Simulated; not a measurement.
**Heisenberg model of EuZnGe put to the test (computed with an electronic-structure code)**

Space group P-6m2 (No. 187), 3 atoms in the cell of the first input below: a = 4.296 Å, b = 4.296 Å, c = 4.463 Å, α = 90.00°, β = 90.00°, γ = 120.00°.

The structure comes from the Materials Project database of computed cells (whether it is a measured phase wasn't checked), taken without relaxation; such computed volumes mostly lie a few per cent over measured ones, and more in layered crystals (pressure -2.1 GPa with this functional, without spin–orbit coupling). Functional: PBEsol+U (Eu 6 eV).

The couplings come from the ferromagnetic state by the force theorem with constrained moments:

```yaml
crystal:
  lattice:
    - [4.2956498179, -1.0e-10, 0.0]
    - [-2.1478249089, 3.7201418681, 0.0]
    - [0.0, 0.0, 4.4634227338]
  atoms:
    - { symbol: Eu, position: [0.0, 0.0, 0.0], spin: 7.64 }
    - { symbol: Ge, position: [0.6666666667, 0.3333333333, 0.5] }
    - { symbol: Zn, position: [0.3333333333, 0.6666666667, 0.5] }
basis:
  ecutwfc: 420
  ecutrho_ratio: 4
kpoints:
  mp_grid: { grid: [8, 8, 8] }
  band_path:
    path:
      - [[0.0, 0.0, 0.0], [0.5, 0.0, 0.0], [0.33333333, 0.33333333, 0.0], [0.0, 0.0, 0.0], [0.0, 0.0, 0.5], [0.5, 0.0, 0.5], [0.33333333, 0.33333333, 0.5], [0.0, 0.0, 0.5]]
      - [[0.5, 0.0, 0.5], [0.5, 0.0, 0.0]]
      - [[0.33333333, 0.33333333, 0.5], [0.33333333, 0.33333333, 0.0]]
    npoints: 6
hamiltonian:
  xc: pbesol
  hubbard: { sites: [{ species: Eu, l: f, u_eff: 6.0 }] }
scf:
  occupations: { method: gaussian, width: 0.05 }
  lower_state_search: "off"
output:
  forces: true
  stress: true
  eigenvalues: true
  populations: true
  hubbard: { sites: [{ species: Eu, l: f }] }
  eigenstates:
    nscf_kmesh: { grid: [8, 8, 8] }
    top_band: c48
    exchange_couplings: { magnetic: [{ site: 0 }], antisymmetric: true }
    magnetocrystalline_anisotropy: {}
magnetization:
  spin_polarized: true
checkpoint:
  read: start.run
  write: ck
  compress: false
  write_wavefunctions: false
  write_every: 100000
```

```bash
dft run input.yaml --threads 4 --pin off --max-ram 9216MiB --backend cpu --events-out ev --progress --plain --runs-dir out
```

start.run is the saved state of an earlier run of the same cell.

Time: 5.6 min on 4 threads of Arm Neoverse V1, with other jobs on the host, peak memory 2.8 GiB.

Couplings between Eu atoms, for E = −Σ(i≠j) J_ij e_i·e_j with unit vectors (each pair counted twice):

```
distance (Å)  neighbours  J (meV)
       4.296           6    0.487
       4.463           2    0.904
       6.195          12    0.082
       7.440           6    0.003
       8.591           6   -0.015
       8.676          12    0.142
       8.927           2    0.001
       9.682          12    0.041
       9.907          12    0.035
      11.365          12    0.030
```

25 shells out to 16.1 Å enter the sums below; those further out add -0.26 meV to J(0).

Q: All couplings of one atom add up to J(0) = 8.55 meV. What is the mean-field ordering temperature?

A: k_B T = (2/3) J(0), so T = 66.1 K; the program prints 66.1 K, and 57.1 K in Tyablikov's decoupling. Mean field leaves out fluctuations and so overshoots the model's own ordering temperature. The couplings also hang on U, so neither figure predicts a measured one.

At rigid moments, leaving out the upper third of the empty bands moves a coupling by up to 8 % of the largest.

Q: What energy per Eu above the ferromagnet does the model give for the order with wave vector q = (0.000, 0.000, 0.500) in units of the reciprocal cell vectors?

A: E(q) − E(0) = Σ J_ij (1 − cos q·R_ij). The shells that add most, as J × Σ(1 − cos): 0.904 × 4.00 at 4.46 Å, 0.082 × 24.00 at 6.20 Å, 0.142 × 24.00 at 8.68 Å, 0.041 × 24.00 at 9.68 Å, -0.015 × 24.00 at 13.64 Å, 0.009 × 24.00 at 15.54 Å, and -0.17 meV from the 19 other shells kept; in all 9.66 meV.

Each order was then solved self-consistently. The input for the first:

```yaml
crystal:
  lattice:
    - [4.2956498179, -1.0e-10, 0.0]
    - [-2.1478249089, 3.7201418681, 0.0]
    - [0.0, 0.0, 8.9268454676]
  atoms:
    - { symbol: Eu, position: [0.0, 0.0, 0.0], spin: 7.0 }
    - { symbol: Ge, position: [0.6666666667, 0.3333333333, 0.25] }
    - { symbol: Zn, position: [0.3333333333, 0.6666666667, 0.25] }
    - { symbol: Eu, position: [0.0, 0.0, 0.5], spin: -7.0 }
    - { symbol: Ge, position: [0.6666666667, 0.3333333333, 0.75] }
    - { symbol: Zn, position: [0.3333333333, 0.6666666667, 0.75] }
basis:
  ecutwfc: 420
  ecutrho_ratio: 4
kpoints:
  mp_grid: { grid: [8, 8, 3] }
hamiltonian:
  xc: pbesol
  hubbard: { sites: [{ species: Eu, l: f, u_eff: 6.0 }] }
scf:
  occupations: { method: gaussian, width: 0.05 }
  lower_state_search: "off"
output:
  forces: true
  stress: true
  eigenvalues: true
  populations: true
  hubbard: { sites: [{ species: Eu, l: f }] }
  write_density: true
  write_potential: true
  elf: true
  volumetric_format: npy
magnetization:
  spin_polarized: true
checkpoint:
  read: start.run
  write: ck
  compress: false
  write_wavefunctions: false
  write_every: 100000
```

```bash
dft run input.yaml --threads 4 --pin off --max-ram 9216MiB --backend cpu --events-out ev --progress --plain --runs-dir out
```

start.run is the saved state of an earlier run of the same cell.

Time: 15 s on 4 threads of Arm Neoverse V1, with other jobs on the host, peak memory 0.76 GiB.

Total energies count from the ferromagnet on the 8×8×6 mesh, or from a ferromagnetic run in the same doubled cell where its mesh isn't the equal of that (spin moment 6.95 μB).

```
                            order                  q  model (meV)  total energies (meV)  largest spin moment (μB)  gap on the mesh (eV)
collinear order in a doubled cell  0.000 0.000 0.500         9.66                 13.76                      6.94                  0.00
collinear order in a doubled cell  0.000 0.500 0.000         8.57                 12.41                      6.94                  0.00
collinear order in a doubled cell  0.000 0.500 0.500        11.79                 17.07                      6.93                  0.00
```

The model has the sign of the total energies in all 3 rows, and meets their size within a third for 3; the largest miss is 5.28 meV. The ferromagnet's own energy moves by 4.8 meV between the 8×8×6 and 8×8×8 meshes, so misses and differences under that size show the mesh as much as the model. The ferromagnet is the lowest of the states tried, which hold no spiral. The couplings are derived for small turns about the ferromagnet.

Caveats: filled bands differ between k-points; no spin-orbit coupling, which matters for these elements; state of the open shells carried from another run; the ferromagnetic state is metallic at this level, and the convergence of the total energies in the k-mesh was not tested; the order found in nature may be another, or none.
